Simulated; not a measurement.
Runs of the program on CuO. It takes space group Cccm (No. 66, orthorhombic). The conventional cell has a = 3.982 Å, b = 4.307 Å, c = 5.156 Å, α = 90.00°, β = 90.00°, γ = 90.00°. Cu (site symmetry 2/m) has 4 O at 1.95 Å as nearest neighbours. O (site symmetry 222) has 4 Cu at 1.95 Å as nearest neighbours. Measurements of this composition are mostly on another form, of space group No. 15.

```csv
task,level,U,cell,k mesh,cutoff (eV),atoms under strain,points for each segment of the path,hubbard projectors,double counting,gap on the mesh (eV),pressure (GPa),relaxed volume (Å³/atom)
relaxation of cell and atoms,BLYP,-,relaxed,9 × 9 × 5,420,-,-,-,-,none,0.0,11.65
elastic constants,r2SCAN,-,as given,8 × 8 × 5,500,relaxed,-,-,-,none,(a),-
relaxation of cell and atoms,LDA,-,relaxed,9 × 9 × 5,420,-,-,-,-,none,0.0,10.27
band structure,PBEsol+U,Cu d U = 4.5 eV,as given,9 × 9 × 5,420,-,14,ortho-atomic (the default),fll (the default),none,-3.7,-
```

Alike in all rows: potentials or basis built-in PAW; no spin polarisation; smearing fermi-dirac 0.05 eV.

Problem. Estimate the missing entries.

Solution. (a) -4.9.

Caveats: the run has no spin polarisation; the PAW data sets come from PBE, with cores solved anew for the run's functional, which leaves a small shift of forces and pressure; semilocal functionals often make such compounds metallic where correlation or magnetic order opens a gap, which also shifts bond lengths (some runs); the plane-wave basis is chosen anew once the cell has moved, so the energies of steps on either side of that aren't comparable (some runs); the cell is more than 3 GPa from zero pressure, which shifts response properties (some runs); elastic constants of metals need much finer meshes, so these are rough (some runs); U without spin polarisation on a metal has little footing (some runs).

A gap of «none» marks a metal or a gap under the smearing width.

Runs at the PBE level aren't shown here.

Wall time of the runs with 4 atoms in the input: PBEsol+U band structure, 8.3 s; LDA cell relaxation, 29 s; BLYP cell relaxation, 31 s; r2SCAN elastic-constant run, 3.3 min. They ran on 2 threads of Arm Neoverse V1. Launch command: `dft run input.yaml --threads 2 --pin off --max-ram 5632MiB --backend cpu --events-out ev --progress --plain --runs-dir out`. Each time covers all that its run computed. The hosts were shared with other jobs. The program was a development build.
